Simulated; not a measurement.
Runs of the program on CrSBr. Symmetry: Pmmn, No. 59, orthorhombic system. Conventional cell: a = 3.540 Å, b = 4.755 Å, c = 8.394 Å, α = 90.00°, β = 90.00°, γ = 90.00°. Br (site symmetry mm2) has 2 Cr at 2.51 Å as nearest neighbours. Cr (site symmetry mm2) has 4 S at 2.39 to 2.42 Å and 2 Br at 2.51 Å as nearest neighbours. Around S (site symmetry mm2) lie 4 Cr at 2.39 to 2.42 Å. The cell is a database's computed one.

```tsv
task	level	spin	cell	k mesh	cutoff (eV)	smearing	points for each segment of the path	gap on the mesh (eV)	pressure (GPa)	moment (μB)	relaxed volume (Å³/atom)	largest force (eV/Å)
band structure	r2SCAN	collinear, ferromagnetic start	as given	8 × 6 × 3	500	fermi-dirac 0.05 eV	14	1.01	0.0	6.00	-	(b)
relaxation of cell and atoms	BLYP	collinear, ferromagnetic start	relaxed	8 × 6 × 3	420	fermi-dirac 0.05 eV	-	-	0.0	6.00	32.44	-
band structure	BLYP	collinear, ferromagnetic start	as given	8 × 6 × 3	420	fermi-dirac 0.05 eV	14	0.50	(a)	6.00	-	0.34
single point	PBE	collinear, ferromagnetic start	as given	8 × 6 × 3	420	gaussian 0.014 eV	-	0.43	0.2	6.00	-	0.14
single point	PBE	collinear, ferromagnetic start	as given	8 × 6 × 3	420	gaussian 0.013 eV	-	0.43	0.2	6.00	-	0.14
band structure	r2SCAN	non-collinear, ferromagnetic start, SOC	as given	6 × 5 × 3	500	fermi-dirac 0.05 eV	14	1.00	0.0	6.00	-	-
single point	PBE	collinear, ferromagnetic start	as given	8 × 6 × 3	420	gaussian 0.012 eV	-	0.43	0.2	6.00	-	0.14
relaxation of cell and atoms	revPBE	collinear, ferromagnetic start	relaxed	8 × 6 × 3	420	fermi-dirac 0.05 eV	-	-	0.0	6.00	(c)	-
```

Alike in all rows: potentials or basis built-in PAW.

Problem. Estimate the missing entries.

Solution. (a) 3.8; (b) 0.01; (c) 29.89.

Caveats: the PAW data sets come from PBE, with cores solved anew for the run's functional, which leaves a small shift of forces and pressure (some runs); odd divisions of the mesh miss points on the zone boundary, where band edges often lie, so the gap on the mesh can be too wide (some runs); the magnetic or orbital state may not be the lowest (some runs); the volume moved by over 15 % (some runs); the plane-wave basis is chosen anew once the cell has moved, so the energies of steps on either side of that aren't comparable (some runs); this functional lacks dispersion, which binds the layers, so the pressure and a relaxed spacing across them are unreliable, and here the layers came unbound (some runs).

A k mesh can miss the band edges, and rows without SOC leave out spin-orbit coupling on Br.

Wall time of the runs with 6 atoms in the input: PBE single point (3 runs), 5.8 to 12 s each; BLYP band structure, 19 s; r2SCAN band structure, 63 s; revPBE cell relaxation, 88 s; BLYP cell relaxation, 1.8 min; r2SCAN band structure with spin-orbit coupling, 4 min. They ran on 2 threads of AMD EPYC 9R45 (Zen 5) or Intel Xeon 6975P-C (Granite Rapids). Launch command: `dft run input.yaml --threads 2 --pin off --max-ram 5632MiB --backend cpu --events-out ev --progress --plain --runs-dir out`. Each time covers all that its run computed. The hosts were shared, so the times are rough. The program was a development build.
